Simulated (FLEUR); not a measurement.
The system is CrB2.

```
CELL_PARAMETERS angstrom
2.97000 0.00000 0.00000
-1.48500 2.57210 0.00000
0.00000 0.00000 3.07000
ATOMIC_POSITIONS crystal
Cr 0.00000 0.00000 0.00000
B 0.66667 0.33333 0.50000
B 0.33333 0.66667 0.50000
```

Base run:

| Property | Result |
| --- | --- |
| Program | FLEUR MaX-R8.1 (later development tree) |
| Functional | PBEsol |
| Potentials or basis | all-electron |
| Basis | FLAPW |
| Kmax | 4.83 1/bohr |
| k mesh | 8 × 8 × 7 |
| Occupations | fermi-dirac, width 0.05 eV |
| Spin | collinear spin, ferromagnetic start |
| Starting moments | [3.001, 0.0, 0.0] μB |
| Hubbard terms | Cr d U = 8 eV |

Its results: band gap on the k mesh none (metal or under the smearing width); net moment 3.02 μB per cell; site moments Cr +3.33; B -0.12 μB.

Problem. The run is repeated on the same cell with these changes: hubbard terms from Cr d U = 8 eV to Cr d U = 4 eV. What comes out?

Solution. Band gap on the k mesh none (metal or under the smearing width); net moment 2.47 μB per cell; site moments Cr +2.69; B -0.08 μB.

Caveats: a cell with one magnetic atom can't hold antiferromagnetic order, which such compounds often take; the U is typed as a test and isn't derived for this compound.

Run times: of two timed runs behind this (PBEsol+U single point; inputs of 3 atoms), the shorter took 1.8 min of wall time and the longer 1.9 min, on one thread of Arm Neoverse V1 or Arm Neoverse V2. Launch command: `inpgen -f crystal.txt -profile fastHighL; fleur_MPI`. The hosts were shared with other jobs, which can slow a run.
